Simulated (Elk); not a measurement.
**W: equation of state with PBEsol**

W:

```xyz
1
Lattice="-1.5823 1.5823 1.5823 1.5823 -1.5823 1.5823 1.5823 1.5823 -1.5823" Properties=species:S:1:pos:R:3 pbc="T T T"
W     0.0000    0.0000    0.0000
```

- Program: Elk 11.2.3 (patched build)
- Task: equation of state
- Functional: PBEsol
- Potentials or basis: APW+lo converged
- rgkmax: 10
- k mesh: 12 × 12 × 12
- Occupations: fermi-dirac, width 0.05 eV
- Spin: no spin polarisation
- Muffin-tin radii: W 2.43 bohr
- gmaxvr: 20
- lmaxapw: 10
- lmaxo: 8
- nrmtscf: 1.5
- nxlo: 2
- lorbcnd: yes
- nempty: 8
- epspot: 1e-06
- epsengy: 1e-05
- maxscl: 120
- tforce: yes

```json
{"Equilibrium volume": "15.70 Å³/atom", "Bulk modulus": "315 GPa", "Pressure derivative of the bulk modulus": "3.8"}
```

Energy against volume, from the lowest point:
```csv
volume (Å³/atom),energy (meV/atom)
14.897,42.55
15.214,14.18
15.531,0.41
15.848,0.00
16.165,11.57
16.482,34.09
16.798,66.52
```

All runs of the series together: 3.2 min on 2 threads of Arm Neoverse V1, on a shared host.

Spin-orbit coupling is left out, which matters for the levels of W.
